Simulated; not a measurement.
Input and command of a calculation (plane waves; scalar-relativistic PAW potentials unless the input names others):

```yaml
crystal:
  lattice:
    - [0.0386672458, 3.09337966, 3.09337966]
    - [3.09337966, 0.0386672458, 3.09337966]
    - [3.1320469058, 3.1320469058, 0.0]
  atoms:
    - { symbol: In, position: [0.0, 0.0, 0.0] }
    - { symbol: As, position: [0.75, 0.75, 0.75] }
basis:
  ecutwfc: 420
  precision: f64
kpoints:
  mp_grid: { grid: [8, 8, 8] }
hamiltonian:
  xc: pbe
scf:
  occupations: { method: gaussian, width: 0.15 }
  eigensolver: { kind: davidson }
output:
  forces: true
  eigenvalues: true
  stress: true
```

```bash
dft run input.yaml --threads 1 --pin off --max-ram 2560MiB --backend cpu --events-out ev --progress --plain --runs-dir out
```

Abridged log:
```
Pseudopotentials: kind: paw
Pseudopotential: In, paw, valence charge 13, recommended cutoff 420 eV (normal)
Pseudopotential: As, paw, valence charge 15, recommended cutoff 420 eV (normal)
Functional definition: PBE
Crystal: 2 atoms, lattice volume = 59.192 Å³
Basis set: ecut = 420 eV, 1179 PW (Γ), exchange–correlation on 60×60×60 points (8 copies of the dense FFT grid, shifted against one another)
Bands: 18, of which v1, the nominal top of the filled ones, is band 14 counted from 1 (13 counted from 0)
Symmetry: 4 space group operations
Space group: Imm2 (ITA 44), of the structure as read, at distance tolerance 3.9e-5 Å
k-points: 95 of 512 (time reversal used)
Initial density: superposition of atomic densities (neutral atoms: chi_scale 0, normalization atom), corrected by the library's trained network
Initial wavefunctions: pseudopotential atomic-orbital guess
Functional: x = pbe(κ = 0.804, μ = 0.21951497), c = pbe(β = 0.06672455)
SCF iter   1: F=—  HF=-10454.461929 eV  |F-HF|=—  |Δ(HF+E_count)|=         —  Δρ=2.41e-3  dr2=7.76e-3  ethr=1.77e-3  ⟨swp⟩=7.0  Hψ=7088  notcnv=0
SCF iter   2: F=—  HF=-10454.460440 eV  |F-HF|=—  |Δ(HF+E_count)|=   1.49e-3  Δρ=6.78e-4  dr2=4.36e-4  ethr=1.49e-6  ⟨swp⟩=4.0  Hψ=7940  notcnv=0
SCF iter   3: F=—  HF=-10454.460393 eV  |F-HF|=—  |Δ(HF+E_count)|=   4.74e-5  Δρ=2.73e-4  dr2=7.10e-5  ethr=1.49e-6  ⟨swp⟩=3.9  Hψ=4061  notcnv=0
automatic band count: iteration 3 solves 17 bands in place of 18: the levels show a gap, and the empty bands left out lie too high to hold charge; the band table lists the bands solved (type scf.n_extra_bands for more)
SCF iter   4: F=—  HF=-10454.460449 eV  |F-HF|=—  |Δ(HF+E_count)|=   5.56e-5  Δρ=1.09e-4  dr2=9.42e-6  ethr=2.54e-7  ⟨swp⟩=3.0  Hψ=3503  notcnv=0
SCF iter   5: F=—  HF=-10454.460459 eV  |F-HF|=—  |Δ(HF+E_count)|=   1.06e-5  Δρ=2.00e-5  dr2=2.74e-7  ethr=3.37e-8  ⟨swp⟩=3.1  Hψ=3448  notcnv=0
SCF iter   6: F=-10454.460460 eV  HF=-10454.460460 eV  |F-HF|=6.01e-9  |Δ(HF+E_count)|=   7.79e-7  Δρ=5.67e-6  dr2=1.54e-8  ethr=9.80e-10  ⟨swp⟩=4.3  Hψ=5022  notcnv=0
the search or the solves at the SCF's close seem to have found levels that the self-consistency loop had missed (the run counts 1). By its estimate they hold under 1e-12 electrons; where the run keeps them, the occupations were computed again with them
SCF 1 converged in 6 iterations: F = -10454.460460 eV  dr2 = 1.54e-8
  Residual-converged pass: ⟨swp⟩=3.2  Hψ=3957  notcnv=0  max |occ|·‖R‖ = 6.7e-6 eV (tolerance 6.7e-6 eV) dr2=1.53e-8  dr2_onsite=4.38e-9  max |Δocc| = 1.6e-10
SCF converged after 6 iterations
Free energy (F): -10454.460460 eV
Harris-Foulkes:  -10454.460460 eV  (|F-HF|=6.01e-9)
Internal energy: -10454.459816 eV  (E = F + TS)
E sigma→0 (E₀):  -10454.460138 eV
Entropy (-TS):   -0.000644 eV (-0.322 meV/atom)
Fermi energy:    7.039014 eV
--- Forces (eV/Å), atoms counted from 1 ---
  atom   1  In     0.00000000     0.00000000    -0.16086964
  atom   2  As     0.00000000     0.00000000     0.16085564
--- Stress (GPa, compression-positive) ---
        0.056215      -1.247110       0.000000
       -1.247110       0.056215       0.000000
        0.000000       0.000000       0.045152
  P = ⅓ Tr σ = 0.0525 GPa (0.525 kbar)
```

Apart from outputs and empty bands, the input differs from a reference run on usual settings in scf.eigensolver.kind: not typed → "davidson"; basis.precision: not typed → "f64"; kpoints.mp_grid.grid: [16, 16, 16] → [8, 8, 8]. The reference, at the same geometry (not necessarily relaxed), gave pressure 0.04 GPa, largest force 0.160 eV/Å, no gap on the mesh. This run converged in 6 SCF iterations (reference: 6) with an energy at zero smearing 1.74 meV/atom above the reference's, pressure 0.05 GPa, largest force 0.161 eV/Å, no gap on the mesh. Its k mesh is looser than usual, and the result moved.

The run took 6.2 s on 1 thread of AMD EPYC 9R45 96-Core Processor (Zen 5), with other jobs on the host, peak memory 0.42 GiB.